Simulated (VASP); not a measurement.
## Li2O: single point with HSE06

System: Li2O.

```
Li O
1.0
     0.00000    6.86995    6.86995
     6.86995    0.00000    6.86995
     6.86995    6.86995    0.00000
Li O
54 27
Cartesian
  3.4350 3.4350 3.4350
  1.1450 1.1450 1.1450
  5.7250 5.7250 3.4350
  3.4350 3.4350 1.1450
  8.0149 8.0149 3.4350
  5.7250 5.7250 1.1450
  5.7250 3.4350 5.7250
  3.4350 1.1450 3.4350
  8.0149 5.7250 5.7250
  5.7250 3.4350 3.4350
  10.3049 8.0149 5.7250
  8.0149 5.7250 3.4350
  8.0149 3.4350 8.0149
  5.7250 1.1450 5.7250
  10.3049 5.7250 8.0149
  8.0149 3.4350 5.7250
  12.5949 8.0149 8.0149
  10.3049 5.7250 5.7250
  3.4350 5.7250 5.7250
  1.1450 3.4350 3.4350
  5.7250 8.0149 5.7250
  3.4350 5.7250 3.4350
  8.0149 10.3049 5.7250
  5.7250 8.0149 3.4350
  5.7250 5.7250 8.0149
  3.4350 3.4350 5.7250
  8.0149 8.0149 8.0149
  5.7250 5.7250 5.7250
  10.3049 10.3049 8.0149
  8.0149 8.0149 5.7250
  8.0149 5.7250 10.3049
  5.7250 3.4350 8.0149
  10.3049 8.0149 10.3049
  8.0149 5.7250 8.0149
  12.5949 10.3049 10.3049
  10.3049 8.0149 8.0149
  3.4350 8.0149 8.0149
  1.1450 5.7250 5.7250
  5.7250 10.3049 8.0149
  3.4350 8.0149 5.7250
  8.0149 12.5949 8.0149
  5.7250 10.3049 5.7250
  5.7250 8.0149 10.3049
  3.4350 5.7250 8.0149
  8.0149 10.3049 10.3049
  5.7250 8.0149 8.0149
  10.3049 12.5949 10.3049
  8.0149 10.3049 8.0149
  8.0149 8.0149 12.5949
  5.7250 5.7250 10.3049
  10.3049 10.3049 12.5949
  8.0149 8.0149 10.3049
  12.5949 12.5949 12.5949
  10.3049 10.3049 10.3049
  0.0000 0.0000 0.0000
  2.2900 2.2900 0.0000
  4.5800 4.5800 0.0000
  2.2900 0.0000 2.2900
  4.5800 2.2900 2.2900
  6.8700 4.5800 2.2900
  4.5800 0.0000 4.5800
  6.8700 2.2900 4.5800
  9.1599 4.5800 4.5800
  0.0000 2.2900 2.2900
  2.2900 4.5800 2.2900
  4.5800 6.8700 2.2900
  2.2900 2.2900 4.5800
  4.5800 4.5800 4.5800
  6.8700 6.8700 4.5800
  4.5800 2.2900 6.8700
  6.8700 4.5800 6.8700
  9.1599 6.8700 6.8700
  0.0000 4.5800 4.5800
  2.2900 6.8700 4.5800
  4.5800 9.1599 4.5800
  2.2900 4.5800 6.8700
  4.5800 6.8700 6.8700
  6.8700 9.1599 6.8700
  4.5800 4.5800 9.1599
  6.8700 6.8700 9.1599
  9.1599 9.1599 9.1599
```

| Quantity | Value |
| --- | --- |
| Program | VASP 6.6.1 |
| Task | single point |
| Functional | HSE06 |
| Potentials or basis | VASP PAW PBE potentials, release 64 (Li_sv, O) |
| Cutoff | 520 eV |
| k mesh | 1 × 1 × 1 |
| Occupations | gaussian, width 0.01 eV |
| Spin | no spin polarisation |

The band gap on the k mesh is 7.15 eV.

Levels at points of the mesh, in eV from the valence-band top:
```tsv
k point	band 159	band 160	band 161	band 162	band 163	band 164	band 165	band 166
(0.00, 0.00, 0.00)	-0.38	0.00	0.00	0.00	7.15	7.47	7.47	7.47
```

Run time: 4.5 min on 1 × NVIDIA H100 80GB with 1 thread of AMD EPYC 7R13 Processor (Zen 3) (shared host), peak memory 1.6 GiB.

Caveat: the k points lie up to 0.79 Å⁻¹ apart.
